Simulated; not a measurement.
The system is YbP.

```
Yb P
1.0
     0.00000    2.77575    2.77575
     2.77575    0.00000    2.77575
     2.77575    2.77575    0.00000
Yb P
1 1
Direct
  0.50000 0.50000 0.50000
  0.00000 0.00000 0.00000
```

Program: an electronic-structure code. Alike in all runs: potentials or basis all-electron LAPW, scalar-relativistic; spin collinear, ferromagnetic start; cell as given; k mesh 8 × 8 × 8; cutoff (eV) 241; smearing fermi-dirac 0.05 eV; basis error allowed 0.001 eV/atom.

Q: Order these runs on this cell by their pressure, lowest first.
A. level PBEsol+U; U Yb f U = 8 eV
B. level PBEsol
C. level LDA
D. level PBEsol+U; U Yb f U = 4 eV

A: C (-3.9 GPa), B (-1.3 GPa), D (0.9 GPa), A (3.2 GPa).

Caveats: an open f shell can end in a state above the lowest; the magnetic state may not be the lowest (some runs); U is the effective U less J, on atomic orbitals that reach past the spheres (some runs); the program listed the state as in doubt (some runs).

Not every run made on this cell is shown here.

Time and hardware: 4 timed runs behind this (inputs of 2 atoms) took 30 s to 2.3 min of wall time each, on 2 threads of Arm Neoverse V1 or Intel Xeon Platinum 8488C (Sapphire Rapids). The hosts were shared, so the times are rough. The program was a development build.
